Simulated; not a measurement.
# Ni3Sn2S2: band edges up the ladder, part 3 of 3

Aim: the gap, band edges and levels at named points of Ni3Sn2S2.

DFT PBE, scalar-relativistic, plane waves, PAW. Earlier steps stand in the parts before.

**4. Levels with PBE**

Contents of input.yaml:

```yaml
crystal:
  lattice:
    - [2.7808691316, 1.6055355401, 4.4013477554]
    - [-2.7808691316, 1.6055355401, 4.4013477554]
    - [0.0, -3.2110710851, 4.4013477536]
  atoms:
    - { symbol: Ni, position: [0.0, 0.0, 0.5] }
    - { symbol: Ni, position: [0.5, 0.0, 0.0] }
    - { symbol: Ni, position: [0.0, 0.5, 0.0] }
    - { symbol: Sn, position: [0.5, 0.5, 0.5] }
    - { symbol: Sn, position: [0.0, 0.0, 0.0] }
    - { symbol: S, position: [0.2787060701, 0.2787060701, 0.2787060701] }
    - { symbol: S, position: [0.7212939299, 0.7212939299, 0.7212939299] }
basis:
  ecutwfc: 420
kpoints:
  mp_grid: { grid: [9, 9, 9] }
  band_path:
    path:
      - [0.0, 0.0, 0.0]
      - [0.5, 0.5, 0.5]
      - [0.7446223852, 0.2553776148, 0.5]
      - [0.5, -0.2553776148, 0.2553776148]
      - [0.5, 0.0, 0.0]
      - [0.3776888074, -0.3776888074, 0.0]
      - [0.6223111926, 0.0, 0.3776888074]
      - [0.5, 0.0, 0.5]
      - [0.0, 0.44444444, 0.44444444]
    npoints: 1
hamiltonian:
  xc: pbe
scf:
  occupations: { method: gaussian, width: 0.1 }
  n_extra_bands: 6
output:
  forces: true
  stress: true
  eigenvalues: true
  write_density: true
  write_potential: true
  elf: true
  volumetric_format: npy
```

The run is started by

```sh
dft run input.yaml --threads 2 --pin off --max-ram 5120MiB --backend cpu --events-out ev --progress --plain --runs-dir out
```

Standard output:

```text
Warning: RAYON_NUM_THREADS=2 ignored (pool sized by the plan → 2); use --threads N
scf.n_extra_bands = 6 over 47 filled bands (N_el = 94.0): the run solves 53 bands
Engine: dft, x86_64-unknown-linux-gnu
Pseudopotentials: kind: paw
Pseudopotential: Ni, paw, valence charge 18, recommended cutoff 420 eV (normal), Ni.paw
Pseudopotential: Sn, paw, valence charge 14, recommended cutoff 420 eV (normal), Sn.paw
Pseudopotential: S, paw, valence charge 6, recommended cutoff 420 eV (normal), S.paw
Functional definition: PBE
  parameter kappa = 0.804
  parameter beta = 0.06672455060314922
  exchange = pbe_x(kappa = kappa, mu = beta*pi^2/3)
  correlation = pbe_c(beta = beta)
Crystal: 7 atoms, lattice volume = 117.906 Å³
Basis set: ecut = 420 eV, 2295 PW (Γ), exchange–correlation on 80×80×80 points (8 copies of the dense FFT grid, shifted against one another)
Bands: 53, of which v1, the nominal top of the filled ones, is band 47 counted from 1 (46 counted from 0)
Symmetry: 12 space group operations
Space group: R-3m (ITA 166), of the structure as read, at distance tolerance 4.9e-5 Å
k-points: 85 of 729
Non-local potential: Ni, projectors of the file, l = 0: 3, l = 1: 2, l = 2: 3, l = 3: 1
Non-local potential: Sn, projectors of the file, l = 0: 2, l = 1: 2, l = 2: 2, l = 3: 2
Non-local potential: S, projectors of the file, l = 0: 2, l = 1: 2, l = 2: 2
PAW form: soft (Blöchl's): semilocal exchange-correlation on the pseudo side does not see the compensation charge
PAW one-centre angular grid: Ni, 590 points (default); XC on 64 Gauss nodes
PAW one-centre angular grid: Sn, 590 points (default); XC on 64 Gauss nodes
PAW one-centre angular grid: S, 110 points (default); XC on 64 Gauss nodes
Initial density: superposition of atomic densities (neutral atoms: chi_scale 0, normalization atom), corrected by the library's trained network
Initial wavefunctions: pseudopotential atomic-orbital guess
Functional: x = pbe(κ = 0.804, μ = 0.2195149727645171), c = pbe(β = 0.06672455060314922)
SCF iter   1: F=—  HF=-31374.371546 eV  |F-HF|=—  |Δ(HF+E_count)|=         —  Δρ=3.24e-3  dr2=3.26e-3  ethr=1.77e-3  ⟨swp⟩=6.5  Hψ=17292  notcnv=0
preconditioner: auto → Kerker (q_TF=auto, 2.627 Å⁻¹)  [metal: Δε(μ)=0.004 eV  Ē_g=11.094 eV  σ=0.100 eV  W_gap=0.02  n_scr=26 (ndim 8)  ℏωp=28.6 eV  f_vac=0.000  D(μ)=4.20/eV (n_scr^D=26)]
SCF iter   2: F=—  HF=-31374.370560 eV  |F-HF|=—  |Δ(HF+E_count)|=   9.86e-4  Δρ=1.44e-3  dr2=6.11e-4  ethr=3.46e-6  ⟨swp⟩=2.0  Hψ=9327  notcnv=0
SCF iter   3: F=—  HF=-31374.370883 eV  |F-HF|=—  |Δ(HF+E_count)|=   3.23e-4  Δρ=4.56e-4  dr2=1.38e-4  ethr=6.50e-7  ⟨swp⟩=2.0  Hψ=6159  notcnv=0
SCF iter   4: F=—  HF=-31374.370932 eV  |F-HF|=—  |Δ(HF+E_count)|=   4.87e-5  Δρ=1.19e-4  dr2=1.48e-5  ethr=1.47e-7  ⟨swp⟩=2.4  Hψ=6067  notcnv=0
SCF iter   5: F=—  HF=-31374.370934 eV  |F-HF|=—  |Δ(HF+E_count)|=   2.59e-6  Δρ=3.36e-5  dr2=2.03e-6  ethr=1.58e-8  ⟨swp⟩=2.2  Hψ=6605  notcnv=0
SCF iter   6: F=—  HF=-31374.370934 eV  |F-HF|=—  |Δ(HF+E_count)|=   1.15e-7  Δρ=1.99e-5  dr2=4.05e-7  ethr=2.16e-9  ⟨swp⟩=2.1  Hψ=6524  notcnv=0
SCF iter   7: F=-31374.370934 eV  HF=-31374.370934 eV  |F-HF|=1.49e-8  |Δ(HF+E_count)|=   4.14e-8  Δρ=4.27e-6  dr2=2.42e-8  ethr=1.06e-10  ⟨swp⟩=11.3  Hψ=32979  notcnv=0
SCF 1 converged in 7 iterations: F = -31374.370934 eV  dr2 = 2.42e-8
NSCF: frozen V_eff on 9 k-points
SCF converged after 7 iterations
Free energy (F): -31374.370934 eV
Harris-Foulkes:  -31374.370934 eV  (|F-HF|=1.49e-8)
Internal energy: -31374.349806 eV  (E = F + TS)
E sigma→0 (E₀):  -31374.360370 eV
Entropy (-TS):   -0.021128 eV (-3.018 meV/atom)
Fermi energy:    12.558612 eV
--- Per-component energies (eV) ---
  E_band       = -1212.400737
  E_kinetic    = 1441.947889
  E_local      = -16200.762629  (includes V_loc(G=0)·N_el)
  E_nonlocal   = 1912.520427
  E_hartree    = 7324.801496
  E_xc         = -1214.481786
  E_vxc        = -696.132400  (∫ρ·V_xc dr)
  E_paw        = -14375.133548  (= ΣΔE_a)
  E_vpaw       = -2319.562023  (= ΣTr[D̂ρ^β])
  E_aug_tail   = 0.001529  (compensation charges beyond the density's cutoff)
  E_ewald      = -10263.243183
  E_smearing   = -0.021128  (= −TS)
  E_closure    = 0.000000  (closes the sum)
  Σ components = -31374.370934   (vs F -31374.370934, Δ=0.00e0)
--- Forces (eV/Å), atoms counted from 1 ---
  atom   1  Ni     0.00000000     0.00000000    -0.00000000
  atom   2  Ni     0.00000000     0.00000000     0.00000000
  atom   3  Ni    -0.00000000     0.00000000     0.00000000
  atom   4  Sn     0.00000000    -0.00000000    -0.00000000
  atom   5  Sn    -0.00000000     0.00000000    -0.00000000
  atom   6  S     -0.00000000     0.00000000    -0.00136878
  atom   7  S      0.00000000    -0.00000000     0.00136878
  max |Σ_I F_I| component: 4.63e-18 eV/Å
--- Stress (GPa, compression-positive) ---
       -0.005047       0.000000      -0.000000
        0.000000      -0.005047       0.000000
       -0.000000       0.000000      -0.007654
  P = ⅓ Tr σ = -0.0059 GPa (-0.059 kbar)
--- Band table (eV; the first three rows and the last of 85) ---
  k-point 0: bands = ["-90.6132", "-90.6096", "-90.6096", "-51.2995", "-51.2755", "-51.2755", "-50.9554", "-50.9346", "-50.9346", "-50.8698", "-50.8698", "-50.8551", "-9.0708", "-9.0708", "-9.0109", "-9.0109", "-9.0018", "-8.9663", "-8.9339", "-8.9339", "-8.8613", "-8.8613", "-2.0862", "-0.5510", "4.3985", "6.0154", "6.8291", "6.8640", "6.8640", "8.0899", "8.8679", "8.8679", "9.9602", "9.9645", "9.9645", "10.0768", "10.0768", "10.3962", "10.5646", "10.5646", "10.8179", "10.8179", "11.1714", "11.2456", "11.2456", "11.8492", "12.0947", "12.3059", "12.3059", "12.7208", "15.5658", "15.5658", "15.8203"]
  k-point 1: bands = ["-90.6131", "-90.6097", "-90.6096", "-51.2988", "-51.2761", "-51.2755", "-50.9548", "-50.9351", "-50.9345", "-50.8700", "-50.8695", "-50.8556", "-9.0705", "-9.0704", "-9.0101", "-9.0098", "-9.0009", "-8.9666", "-8.9345", "-8.9344", "-8.8614", "-8.8611", "-2.0386", "-0.5921", "4.3735", "5.8896", "6.7985", "6.8855", "6.8894", "8.0535", "8.7259", "8.9160", "9.7940", "9.8896", "9.9642", "10.0512", "10.1257", "10.4916", "10.5911", "10.6126", "10.8510", "10.9313", "11.1730", "11.2726", "11.2904", "11.8930", "12.1855", "12.3569", "12.5672", "12.7949", "15.2823", "15.3214", "15.9240"]
  k-point 2: bands = ["-90.6128", "-90.6099", "-90.6096", "-51.2970", "-51.2779", "-51.2755", "-50.9532", "-50.9365", "-50.9342", "-50.8702", "-50.8686", "-50.8568", "-9.0698", "-9.0694", "-9.0080", "-9.0067", "-8.9988", "-8.9674", "-8.9364", "-8.9360", "-8.8620", "-8.8606", "-1.9010", "-0.7136", "4.3187", "5.5079", "6.7655", "6.9568", "7.1099", "7.9185", "8.3859", "8.9689", "9.5999", "9.7786", "9.8885", "10.0334", "10.2004", "10.5558", "10.6872", "10.7572", "10.9296", "11.1148", "11.1722", "11.2895", "11.3902", "12.0259", "12.1867", "12.5465", "12.9429", "13.4740", "14.8235", "15.0623", "15.9497"]
  k-point 84: bands = ["-90.6131", "-90.6097", "-90.6096", "-51.2989", "-51.2761", "-51.2755", "-50.9549", "-50.9351", "-50.9345", "-50.8700", "-50.8695", "-50.8556", "-9.0671", "-9.0668", "-8.9998", "-8.9979", "-8.9956", "-8.9678", "-8.9393", "-8.9389", "-8.8644", "-8.8641", "-1.2952", "-1.2063", "3.8510", "4.7790", "6.9261", "7.0470", "7.8836", "7.9628", "8.0206", "8.6664", "8.7356", "9.7250", "9.8992", "9.9856", "9.9958", "10.4594", "10.8433", "10.8518", "11.1336", "11.1493", "11.1866", "11.7269", "11.7891", "12.2171", "12.4309", "12.5857", "13.7616", "14.8460", "15.6080", "15.6881", "15.8537"]
```

It took 24 s on 2 threads of Intel Xeon at 2.70GHz, shared host; peak memory 0.7 GiB.

Levels at named points, in eV from the top of the last band filled by count:

```csv
point,band 45,band 46,band 47,band 48,band 49,band 50
Γ,-1.43,-0.83,-0.58,-0.37,-0.37,0.04
T,-0.41,-0.41,-0.33,-0.33,0.50,2.41
H_2,-1.26,-0.54,-0.35,1.14,1.87,2.00
H_0,-1.26,-0.54,-0.35,1.14,1.87,2.00
L,-0.84,-0.45,-0.23,-0.11,1.02,1.40
S_0,-1.12,-0.72,-0.24,1.06,1.32,1.81
S_2,-1.12,-0.72,-0.24,1.06,1.32,1.81
F,-1.23,-0.76,0.00,0.50,1.84,1.92
top*,-1.15,-0.76,-0.01,0.55,1.76,1.84
```

* Points where the relaxation's level has its edges, typed into the path; another level's edges can lie beside them.

**5. All levels side by side**

```csv
level,k mesh,gap (eV),least direct gap (eV),top at,bottom at,CPU time (s)
PBE,9×9×9,0.00,0.00,F,Γ,46
```

Gaps are by band count over the mesh and the named points; a gap of 0 means that the bands overlap or touch.

**6. What came out**

This closing draws on all 3 parts. Changes of volume or cell count from the first structure of part 1.

| quantity | value |
| --- | --- |
| relaxed cell (conventional) | a = 5.562 Å, b = 5.562 Å, c = 13.204 Å, α = 90.00°, β = 90.00°, γ = 120.00° |
| space group (0.01 Å) | R-3m (No. 166) |
| volume | 16.84 Å³/atom |
| formation energy (elements from runs with the same settings, not shown) | -0.38 eV/atom |
| gap, PBE | 0.00 eV |

**Reading.** Relaxation raised the volume by 4.1 %. A measured lattice constant a of Ni3Sn2S2 is 5.46771 Å (293 K; powder; “Electron and phonon transport in shandite-structured Ni3Sn2S2”, 2016, arxiv:1609.08085); the calculated 5.562 Å misses it by +1.7 %. Measured lattice constant c of Ni3Sn2S2: 13.1922 Å (293 K; powder; “Electron and phonon transport in shandite-structured Ni3Sn2S2”, 2016, arxiv:1609.08085). This calculation gives 13.204 Å (+0.1 %). That is the cell relaxed with PBE, without thermal expansion or zero-point motion. At PBE the bands touch or overlap. 
